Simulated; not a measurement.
## YSn$_{3}$: what symmetry allows forces and stress to be

```xyz
4
Lattice="0.0000 3.8208 3.8208 3.8208 0.0000 3.8208 3.8208 3.8208 0.0000" Properties=species:S:1:pos:R:3 pbc="T T T"
Y     0.0000    0.0000    0.0900
Sn    3.8208    3.8208    3.8208
Sn    1.9104    1.9104    1.9104
Sn    5.7312    5.7312    5.7312
```

The calculation used DFT PBE, scalar-relativistic, plane waves, PAW.

Cutoff 420 eV; k points 8×8×8 on the computed 4-atom cell (Γ-centred); Gaussian smearing, width 0.10 eV; no spin polarisation.

This distorted cell has space group I4mm, with 8 operations.

Task: Without a calculation: in which directions can each atom feel a force?

Result: A force must be left unchanged by every operation that keeps its atom in place, so it lies in the space that those operations leave fixed. Atoms that the group maps onto each other feel forces of one size.
```tsv
atom	site symmetry	operations at the site	equivalent to atom	allowed force (Cartesian)
Y1	4mm	8	1	along (0.00, 0.00, 1.00)
Sn2	4mm	8	2	along (0.00, 0.00, 1.00)
Sn3	2mm.	4	3	along (0.00, 0.00, 1.00)
Sn4	2mm.	4	3	along (0.00, 0.00, 1.00)
```

That leaves 3 independent force components of 12, tied by 1 condition that the forces sum to zero, so 2 remain. A relaxation in this cell that keeps the symmetry moves the atoms in these directions alone.

Task: And the stress tensor?

Result: It must be invariant under the point group, which leaves 2 independent components: yz, xz, xy vanish; xx = yy.

Task: Do the computed values obey this?

Result: Yes. Forces (eV/Å):
```
Y1   0.000  0.000 -0.187
Sn2  0.000  0.000  0.007
Sn3  0.000  0.000  0.090
Sn4  0.000  0.000  0.090
```

Stress (GPa, compression positive, xx yy zz yz xz xy): 0.27 0.27 0.21 0.00 0.00 0.00. The program imposes the same operations on density, forces and stress, so this confirms the analysis and is no independent test of the calculation.

The PBE single point behind this (4 atoms in its input) took 29 s (wall time) on one thread (processor not recorded). The command was `dft run input.yaml --threads 1 --pin off --max-ram 1331MiB --backend cpu --events-out ev --progress --plain --runs-dir out`. The program was a development build.
